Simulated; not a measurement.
Crystal: CuCl2.

```
CELL_PARAMETERS angstrom
-2.25486 2.25486 6.85990
2.25486 -2.25486 6.85990
2.25486 2.25486 -6.85990
ATOMIC_POSITIONS crystal
Cu 0.00000 0.00000 0.00000
Cl 0.00000 0.50000 0.50000
Cl 0.50000 0.00000 0.50000
```

Measurements of this composition are mostly on another form, of space group No. 12.

* Program: an electronic-structure code
* Task: relaxation of cell and atoms
* Functional: PBEsol
* Potentials or basis: built-in PAW
* Cutoff: 420 eV (not typed: the program's choice for these potentials)
* k mesh: 8 × 8 × 8
* Occupations: fermi-dirac, width 0.05 eV
* Spin: no spin polarisation

At the start: volume 46.50 Å³/atom.

Question: Where does the relaxation end?

Answer: It ends after 6 steps and the volume is 45.22 Å³/atom (-2.8 %); space group I4/mmm (No. 139, to 0.05 Å).

Step by step:
```
step  energy change (eV)  largest force (eV/Å)  volume (Å³)
   1              0.0000                0.0000       139.51
   2             -0.0119                0.0000       137.69
   3             -0.0163                0.0000       135.58
   4             -0.0163                0.0000       135.71
   5             -0.0164                0.0000       135.67
   6             -0.0160                0.0000       135.67
```

Final structure:
```xyz
3
Lattice="-2.2251 2.2251 6.8502 2.2251 -2.2251 6.8502 2.2251 2.2251 -6.8502" Properties=species:S:1:pos:R:3 pbc="T T T"
Cu    0.0000    0.0000    0.0000
Cl    2.2251    0.0000    0.0000
Cl    0.0000    2.2251    0.0000
```

Caveat: the plane-wave basis is chosen anew once the cell has moved, so the energies of steps on either side of that aren't comparable; an odd number of electrons without spin polarisation forces a metal; a magnetic or distorted state may lie lower; the run has no spin polarisation; the PAW data sets come from PBE, with cores solved anew for the run's functional, which leaves a small shift of forces and pressure.

The PBEsol cell relaxation behind this (3 atoms in its input) took 75 s on 2 threads of Intel Xeon at 2.5 GHz (Skylake/Cascade Lake), with a peak memory of 0.6 GiB. Command: `dft run input.yaml --threads 2 --pin off --max-ram 5632MiB --backend cpu --events-out ev --progress --plain --runs-dir out`. The host was shared, and the program was a development build.
